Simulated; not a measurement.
HfPbO3 under changes of volume

One of the cells (14.351 Å³/atom); the others are scaled copies at fixed shape and fractional positions:

```
Pb Hf O
1.0
     4.15548    0.00000    0.00000
     0.00000    4.15548    0.00000
     0.00000    0.00000    4.15548
Pb Hf O
1 1 3
Direct
  0.00000 0.00000 0.00000
  0.50000 0.50000 0.50000
  0.50000 0.50000 0.00000
  0.50000 0.00000 0.50000
  0.00000 0.50000 0.50000
```

The cell comes from a database or a generator and needn't be the stable form of this composition.

```yaml
Program: an electronic-structure code
Functional: PBEsol
Potentials_or_basis: all-electron LAPW, scalar-relativistic
Cutoff: 397 eV (chosen from the basis error)
Basis_error_allowed: 0.002 eV/atom
k_mesh: 7 × 7 × 7
Occupations: fermi-dirac, width 0.05 eV
Spin: no spin polarisation
```

```tsv
volume (Å³/atom)	energy over the lowest point (meV/atom)	pressure (GPa)	gap on the mesh (eV)
13.490	?	?	?
13.777	1.36	2.6	2.76
14.064	0.00	-1.1	2.69
14.351	4.92	-4.4	2.62
14.638	15.47	-7.3	2.55
14.925	31.06	-10.0	2.48
15.212	51.15	-12.4	2.41
```

**Question.** What does the run at 13.490 Å³/atom give?

**Answer.** Energy over the lowest point 9.73 meV/atom; pressure 6.8 GPa; gap on the mesh 2.80 eV.

Worked out: A Birch-Murnaghan fit of order 3 (a polynomial in V^(-2/3)) to the other rows has its minimum at 13.98 Å³/atom with B0 = V·E''(V) = 177 GPa and B' = 4.4. It gives 9.75 meV/atom at 13.490 Å³/atom, against the run's 9.73, and -dE/dV = 6.8 GPa, against 6.8. A straight line through the other rows of the gap, of slope -3.53 eV per unit of ln V, extrapolates to 2.84 eV, against the run's 2.80.

Energies are extrapolated to zero smearing.

Caveats: spin-orbit coupling is left out, which as a rule narrows the gap of such compounds by several tenths of an eV; an odd mesh through Γ misses points on the zone boundary, where band edges often lie.

Time and hardware: 7 timed runs behind this (PBEsol single point; inputs of 5 atoms) took 31 to 39 s of wall time each (median 37 s), on 4 threads of Intel Xeon at 2.5 GHz (Skylake/Cascade Lake). Launch command: `dft run input.yaml --threads 4 --pin off --max-ram 12288MiB --backend cpu --events-out ev --progress --plain --runs-dir out`. The hosts were shared, and the program was a development build.
